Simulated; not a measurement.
Theory: DFT PBEsol, scalar-relativistic, plane waves, PAW. Cutoff 420 eV, Γ-centred k meshes of 216 to 1728 points, fixed occupations in insulators, in metals Fermi–Dirac smearing of 0.15 eV (Gaussian, 0.2 eV, where magnetic), no spin polarisation. Some cells are trial structures made by swapping elements. Values of metals depend on mesh and smearing. Spin–orbit coupling is left out. Each crystal stands at its own equilibrium volume, in the symmetry named.

Task: Order these crystals by the Debye temperature from the elastic constants, lowest first.
A. HfIr3 (Pm-3m, 4 atoms in the cell, 15.1 Å³/atom, Hf next to 12 Ir)
B. Al3GaN4 (P-43m, 8 atoms in the cell, 10.7 Å³/atom, Ga next to 4 N)
C. MgO (F-43m, 2 atoms in the cell, 12.0 Å³/atom, Mg next to 4 O)
D. SiSnGe2 (R3m, 4 atoms in the cell, 24.8 Å³/atom, Si next to 4 Ge)

Result: D (312 K), A (384 K), C (590 K), B (802 K).

Time and hardware: 4 timed runs behind this (PBEsol elastic-constant; inputs of 2 to 8 atoms) needed 30 s to 56 min of wall time each, on 1 to 2 threads of various Arm Neoverse and Intel Xeon processors. The hosts were shared with other jobs. The program was a development build.
